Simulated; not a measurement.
A crystal relaxed with r2SCAN in a plane-wave code has space group P3_121 (No. 152) and a = 4.920 Å, c = 5.415 Å.

```json
{"atom": "Xx", "site": "3a", "x": "0.5311", "y": "0.0000", "z": "0.3333"}
{"atom": "O", "site": "6c", "x": "0.1440", "y": "0.4131", "z": "0.8822"}
```

With r2SCAN the valence top lies at K and the conduction bottom at Γ, 6.60 eV higher; the smallest vertical gap, at Γ–A (0.10 of the way from Γ), is 6.89 eV. With HSE06 the valence top lies at K and the conduction bottom at Γ, 7.78 eV higher; the smallest vertical gap, at Γ–A (0.10 of the way from Γ), is 8.08 eV. Meshes: r2SCAN 6×6×6, HSE06 6×6×4. r2SCAN's ε∞ is 2.4 along all three axes, to this precision.

Q: Which element is Xx?
A. Pb
B. Ge
C. Si
D. C

A: C. Xx is Si: a 9-atom cell of SiO₂ started from a crystallographic database. Si has 4 O at 1.61–1.62 Å; O has 2 Si at 1.61–1.62 Å.

(Simulation; spin polarisation is off.)

The meshes of the hybrids are coarse, so their gaps aren't converged to the digits shown.

Cost: 7 timed runs behind this (inputs of 9 atoms) needed 10 s to 2.6 min of wall time each (median 49 s), on 2 threads of AMD EPYC 7R13 (Zen 3), plus one NVIDIA H100 GPU for 2 of the runs. The hosts were shared, and the program was a development build.
